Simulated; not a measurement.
## Point defect: Ni on a Ga site in Al₃GaN₄

Method: DFT PBE, scalar-relativistic, plane waves, PAW. Settings: 420 eV cutoff, 2×2×2 k-mesh, shifted by half a step, Gaussian smearing of 0.01 eV, collinear spin.

Host crystal, relaxed:

```cif
data_structure
_symmetry_space_group_name_H-M 'P 1'
_symmetry_Int_Tables_number 1
_cell_length_a 5.0830
_cell_length_b 3.1511
_cell_length_c 5.4554
_cell_angle_alpha 90.000
_cell_angle_beta 90.040
_cell_angle_gamma 90.000
_cell_volume 87.38
loop_
_atom_site_label
_atom_site_type_symbol
_atom_site_fract_x
_atom_site_fract_y
_atom_site_fract_z
_atom_site_occupancy
Al1 Al 0.50017 0.50000 0.16730 1
Al2 Al 0.00065 0.50000 0.83503 1
Al3 Al 0.00094 0.00000 0.33148 1
Ga1 Ga 0.49941 0.00000 0.66622 1
N1 N 0.11010 0.00000 0.66627 1
N2 N 0.12283 0.50000 0.16717 1
N3 N 0.62584 0.50000 0.84123 1
N4 N 0.62366 0.00000 0.32529 1
```

Supercell of 32 atoms, rows in host cell vectors: -1 0 -1; -1 0 1; 1 2 0. Atoms relax at the host's cell, keeping the symmetry that the supercell leaves at the site. The cell is small, so energies carry finite-size errors of tenths of an eV. The host's Kohn–Sham gap is 3.37 eV. Atoms are taken from and returned to the elements' standard states. Charged cells are corrected for image charges with the computed static dielectric tensor (mean 9.2) and aligned with the host's potential at far atoms (alignment terms reach 0.11 eV; the program doubts the alignment in some charges, where it is up to 0.11 eV). No band-filling term is added, and the Fermi level counts from the host's valence band top.

Defect: Ni on a Ga site set at (0.499, 0.000, 0.666) of the host cell. Before relaxation its nearest neighbours are 2 N at 1.95 Å, 1 N at 1.97 Å, 1 N at 1.98 Å.

```tsv
charge	E_f at the valence band top (eV)	over the neutral state (eV)	moment (μB)	largest move (Å)	atoms near the site
+1	2.94	-0.24	2.00	0.06	2 N at 1.90 Å, 1 N at 1.93 Å, 1 N at 1.95 Å
0	3.18	0.00	3.00	0.02	2 N at 1.95 Å, 1 N at 1.96 Å, 1 N at 1.98 Å
-1	5.03	1.85	2.00	0.11	2 N at 2.01 Å, 1 N at 2.02 Å, 1 N at 2.04 Å
```

Among the charges computed the stable one is +1 at the valence band top, changing to 0 at 0.24 eV, changing to -1 at 1.85 eV.

Run times: 8 of the runs behind this needed 1.9 to 70 s of wall time each (median 22 s), on 1 to 4 threads of Intel Xeon Platinum 8488C (Sapphire Rapids), where recorded. Among them: PBE single point, 3.3 s on 4 threads; PBE relaxation (3 runs), 54 to 70 s each on 4 threads. Launch command of the longest: `dft run input.yaml --threads 4 --pin off --max-ram 10240MiB --backend cpu --events-out ev --progress --plain --runs-dir out`. The times give a sense of scale, and aren't a controlled comparison. Some machines were shared, and the program was a development build.
